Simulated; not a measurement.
**One structure, 3 elements: TiP, TiAs, TiSb**

Plane-wave DFT with scalar-relativistic PAW potentials, cutoff 420 eV, Γ-centred meshes chosen by cell and gap, Gaussian smearing with energies taken to zero width. Every cell was relaxed (cell and atoms) in a run of its own, within the symmetry of its start. Functional: PBE.

All members share space group P6_3/mmc and the same sites; only the element on one set of sites changes (P, As, Sb). Members needn't be the stable form of their composition. Energies over the elements, where given, are against the elements' standard states in the same functional (H₂, N₂, O₂ and halogens uncorrected, Hg as a solid). The first member:

Space group P6_3/mmc (No. 194). a = 3.493 Å, b = 3.493 Å, c = 6.003 Å, α = 90.00°, β = 90.00°, γ = 120.00°
| atom | site | symmetry | x | y | z |
| --- | --- | --- | --- | --- | --- |
| Ti | 2a | -3m. | 0.0000 | 0.0000 | 0.0000 |
| P | 2c | -6m2 | 0.3333 | 0.6667 | 0.2500 |

Question: How do size, gap and binding change down the group?

Answer:
| compound | V (Å³/atom) | a (Å) | c (Å) | energy over elements (eV/atom) |
| --- | --- | --- | --- | --- |
| TiP | 15.86 | 3.493 | 6.003 | -1.165 |
| TiAs | 17.77 | 3.664 | 6.115 | -0.916 |
| TiSb | 22.20 | 4.055 | 6.236 | -0.469 |

Over the series the volume grows at each step down the group; all are metallic on the mesh; binding against the elements weakens. Less electronegative, larger anions gain less from charge transfer and lattice energy, in line with the weaker binding.

Spin-orbit coupling is left out, which matters for the bands of heavy elements.

Timing: 7 timed runs behind this (inputs of 2 to 4 atoms) needed 5.6 to 88 s of wall time each (median 17 s), on 1 to 4 threads of various AMD EPYC, Arm Neoverse and Intel Xeon processors (where recorded). Launch command of the longest: `dft run input.yaml --threads 1 --pin off --max-ram 2560MiB --backend cpu --events-out ev --progress --plain --runs-dir out`. Some hosts were shared with other jobs. The program was a development build.
